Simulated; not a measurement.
Calculated As-75 NMR of the central transition for As2O5

Cell: a Materials Project structure (computed, not necessarily an observed phase), taken as it stands.

```cif
data_As2O5
_symmetry_space_group_name_H-M 'P4_12_12'
_symmetry_Int_Tables_number 92
_cell_length_a 8.6186
_cell_length_b 8.6186
_cell_length_c 4.6339
_cell_angle_alpha 90.000
_cell_angle_beta 90.000
_cell_angle_gamma 90.000
loop_
_atom_site_label
_atom_site_type_symbol
_atom_site_symmetry_multiplicity
_atom_site_Wyckoff_symbol
_atom_site_fract_x
_atom_site_fract_y
_atom_site_fract_z
As1 As 4 a 0.5979 0.5979 0.5000
As2 As 4 a 0.2159 0.2159 0.5000
O9 O 8 b 0.9764 0.7553 0.0739
O11 O 8 b 0.2356 0.3451 0.2296
O12 O 4 a 0.5560 0.4440 0.7500
```

One atom of each set is listed.

Level of theory: DFT, PBE, plane waves and PAW, scalar-relativistic, 420 eV cutoff, Γ-centred 3×3×5 k-points, Fermi–Dirac smearing 0.02 eV.

As-75 has I = 3/2 and Q = 311.0 mb (Pyykkö 2018); at 9.4 T its Larmor frequency is ν₀ = 68.8 MHz. Only the quadrupole interaction is simulated: positions count from each site's isotropic chemical shift, and shift anisotropy, dipolar and J coupling are left out.

Problem. Give C_Q, η, the quadrupolar product P_Q = |C_Q|(1 + η²/3)^½, the second-order isotropic shift and the breadth of the pattern (static powder) for each As site.

Solution. 

```
site         first shell  C_Q (MHz)     η  P_Q (MHz)  δ_QIS (ppm)  breadth (kHz)
 As1  6 O at 1.80–1.85 Å       15.0  0.74       16.4        -1414            717
 As2  4 O at 1.68–1.71 Å       33.4  0.46       34.5        -6303           2981
```

δ_QIS = −(ν_Q²/30ν₀²)[I(I+1) − 3/4](1 + η²/3) × 10⁶ ppm with ν_Q = 3|C_Q|/[2I(2I−1)]; it falls as 1/B₀² in ppm, and the breadth as 1/B₀ in kHz.

With ν_Q/ν₀ up to 0.24, terms beyond second order are no longer negligible.

At this cell the PBE pressure is 7 GPa, so with PBE the cell would grow if it were relaxed. The entry's cell may itself be off. The largest force is 0.5 eV/Å, so the atoms aren't at the calculated equilibrium and relaxing them would move these values.

Timing: the run behind this (28 atoms in its input) took 87 s on one thread of Arm Neoverse V2. The command was `dft run input.yaml --threads 1 --pin off --max-ram 2560MiB --backend cpu --events-out ev --progress --plain --runs-dir out`. The host was shared with other jobs. The program was a development build.
